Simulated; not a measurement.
All numbers below come from DFT PBE, scalar-relativistic, plane waves, PAW. All cells share a 420 eV cutoff and Γ-centred k meshes spaced at most about 0.3 Å⁻¹ (about 0.25 or finer for metals, 2π included). Collinear spin in cells that started with moments and kept them past the coarse steps, no spin elsewhere.

Temperature and zero-point effects are left out. Lower structures may exist.

**Question.** Order these relaxed structures of CoPd3 by energy, lowest first, with the energy over the lowest of them.
A.

```cif
data_structure
_symmetry_space_group_name_H-M 'Pm-3m'
_symmetry_Int_Tables_number 221
_cell_length_a 3.8649
_cell_length_b 3.8649
_cell_length_c 3.8649
_cell_angle_alpha 90.000
_cell_angle_beta 90.000
_cell_angle_gamma 90.000
_cell_volume 57.73
loop_
_atom_site_label
_atom_site_type_symbol
_atom_site_symmetry_multiplicity
_atom_site_Wyckoff_symbol
_atom_site_fract_x
_atom_site_fract_y
_atom_site_fract_z
_atom_site_occupancy
Co1 Co 1 a 0.00000 0.00000 0.00000 1
Pd1 Pd 3 c 0.00000 0.50000 0.50000 1
```

B.

```cif
data_structure
_symmetry_space_group_name_H-M 'Fm-3m'
_symmetry_Int_Tables_number 225
_cell_length_a 6.1746
_cell_length_b 6.1746
_cell_length_c 6.1746
_cell_angle_alpha 90.000
_cell_angle_beta 90.000
_cell_angle_gamma 90.000
_cell_volume 235.41
loop_
_atom_site_label
_atom_site_type_symbol
_atom_site_symmetry_multiplicity
_atom_site_Wyckoff_symbol
_atom_site_fract_x
_atom_site_fract_y
_atom_site_fract_z
_atom_site_occupancy
Co1 Co 4 b 0.50000 0.00000 0.00000 1
Pd1 Pd 4 a 0.00000 0.00000 0.00000 1
Pd2 Pd 8 c 0.25000 0.75000 0.75000 1
```

C.

```cif
data_structure
_symmetry_space_group_name_H-M 'Im-3m'
_symmetry_Int_Tables_number 229
_cell_length_a 5.1281
_cell_length_b 5.1281
_cell_length_c 5.1281
_cell_angle_alpha 90.000
_cell_angle_beta 90.000
_cell_angle_gamma 90.000
_cell_volume 134.86
loop_
_atom_site_label
_atom_site_type_symbol
_atom_site_symmetry_multiplicity
_atom_site_Wyckoff_symbol
_atom_site_fract_x
_atom_site_fract_y
_atom_site_fract_z
_atom_site_occupancy
Co1 Co 2 a 0.00000 0.00000 0.00000 1
Pd1 Pd 6 b 0.50000 0.00000 0.00000 1
```

**Answer.** A (0 meV/atom), B (73 meV/atom), C (589 meV/atom). Forms: A Cu3Au (L1_2) type, Pm-3m, moments up to 2.1 μB; B BiF3 (D0_3) type, Fm-3m, moments up to 2.3 μB; C Im-3m, moments up to 2.1 μB. Counting all near atoms (those within 1.25 times the shortest distance at each site; a plus sign parts nearer from farther groups): A has Co 12, Pd 12; B has Co 8+6, Pd 8+6; C has Co 6, Pd 6. Even the lowest lies +0.05 eV/atom against the elements.

Another magnetic order may lie lower. The Pm-3m cell at 14.4 Å³/atom was relaxed from a Materials Project cell. Cells relaxed within their symmetry can be saddle points. Some structure types and database cells were kept out of the candidates from the start, so a known form may be missing.

Cost: 3 of the runs behind this (PBE cell relaxation; inputs of 4 atoms) took 2.7 to 4.4 min of wall time each, on one thread of Arm Neoverse N1. Launch command: `dft run input.yaml --threads 1 --pin off --max-ram 2560MiB --backend cpu --events-out ev --progress --plain --runs-dir out`. The hosts were shared, and the program was a development build.
